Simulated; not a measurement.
Input deck for the program, then the block of the output on the nuclei.

The cell is a computed structure from the Materials Project (it need not be an observed phase).

```yaml
crystal:
  lattice:
    - [6.196711, 0.0, 0.0]
    - [0.0, 5.447608, 0.0]
    - [-0.104171, 0.0, 10.607402]
  atoms:
    - { symbol: Sr, position: [0.224404, 0.096727, 0.742096] }
    - { symbol: Sr, position: [0.775596, 0.596727, 0.257904] }
    - { symbol: I, position: [0.275234, 0.994469, 0.395318] }
    - { symbol: I, position: [0.270079, 0.486396, 0.07273] }
    - { symbol: I, position: [0.729921, 0.986396, 0.92727] }
    - { symbol: I, position: [0.724766, 0.494469, 0.604682] }
    - { symbol: O, position: [0.015003, 0.338208, 0.114376] }
    - { symbol: O, position: [0.132673, 0.811784, 0.275985] }
    - { symbol: O, position: [0.147318, 0.883532, 0.538959] }
    - { symbol: O, position: [0.353601, 0.306021, 0.936011] }
    - { symbol: O, position: [0.463944, 0.3386, 0.595656] }
    - { symbol: O, position: [0.551894, 0.853515, 0.806653] }
    - { symbol: O, position: [0.448106, 0.353515, 0.193347] }
    - { symbol: O, position: [0.536056, 0.8386, 0.404344] }
    - { symbol: O, position: [0.646399, 0.806021, 0.063989] }
    - { symbol: O, position: [0.852682, 0.383532, 0.461041] }
    - { symbol: O, position: [0.867327, 0.311784, 0.724015] }
    - { symbol: O, position: [0.984997, 0.838208, 0.885624] }
kpoints:
  mp_grid: { grid: [4, 4, 2] }
scf:
  occupations: { method: fermi_dirac, width: 0.02 }
hamiltonian:
  xc: r2scan
  pseudopotentials: { kind: paw }
output:
  forces: true
  stress: true
  populations: true
  efg:
    quadrupole_moments_barn: { Sr: 0.305, I: -0.68822, O: -0.02558 }
    contact_densities: true
```

```sh
dft run input.yaml --threads 1 --pin off --max-ram 2560MiB --backend cpu --events-out ev --progress --plain --runs-dir out
```

Of the output, the block on the nuclei alone is shown; the set-up, the SCF iterations, energies, forces and stress are cut. One atom of each set with nearly equal values is shown.

```
--- PAW observables at the nuclei: V_zz in 10²¹ V/m², potentials from the cell's mean, atoms counted from 1 ---
  atom   1  Sr V_zz =    +5.740928   η = 0.3628   by run symmetry: allowed   C_q = +42.3386 MHz
            electrostatic potential = -5506.640480 V   contact ρ = 400755.836960 e/Å³
  atom   3  I  V_zz =   -52.038802   η = 0.0741   by run symmetry: allowed   C_q = +865.9822 MHz
            electrostatic potential = -8881.598839 V   contact ρ = 1603007.104821 e/Å³
  atom   4  I  V_zz =   -51.750791   η = 0.0676   by run symmetry: allowed   C_q = +861.1893 MHz
            electrostatic potential = -8881.708821 V   contact ρ = 1603011.240307 e/Å³
  atom   7  O  V_zz =   +14.556960   η = 0.1563   by run symmetry: allowed   C_q = -9.0038 MHz
            electrostatic potential = -620.438459 V   contact ρ = 2155.405852 e/Å³
  atom   8  O  V_zz =   +14.582277   η = 0.2168   by run symmetry: allowed   C_q = -9.0195 MHz
            electrostatic potential = -620.301901 V   contact ρ = 2154.965643 e/Å³
  atom   9  O  V_zz =   +14.794970   η = 0.1412   by run symmetry: allowed   C_q = -9.1510 MHz
            electrostatic potential = -620.418327 V   contact ρ = 2155.310996 e/Å³
  atom  10  O  V_zz =   +14.377358   η = 0.1688   by run symmetry: allowed   C_q = -8.8927 MHz
            electrostatic potential = -620.387920 V   contact ρ = 2154.874179 e/Å³
  atom  11  O  V_zz =   +14.957841   η = 0.1428   by run symmetry: allowed   C_q = -9.2517 MHz
            electrostatic potential = -620.306832 V   contact ρ = 2155.101145 e/Å³
  atom  12  O  V_zz =   +15.076915   η = 0.0653   by run symmetry: allowed   C_q = -9.3254 MHz
            electrostatic potential = -620.426021 V   contact ρ = 2155.218095 e/Å³
```

Hardware: 1 thread of Arm Neoverse V2 (aarch64; 8 cores open to the job, memory cap 2.5 GiB, no GPU), a shared host with a load of 0.4 a core. Wall time 2.4 min, CPU time 2.4 min, peak memory 1.3 GiB.

The largest force is 0.8 eV/Å, so the atoms aren't at the calculated equilibrium and relaxing them would move these values. Without spin–orbit coupling the gradients at and beside I can be off by some per cent, at some sites by more. With these PAW files V_zz is typically within 2 to 3 % of all-electron values, but misses above 10 % occur on I.
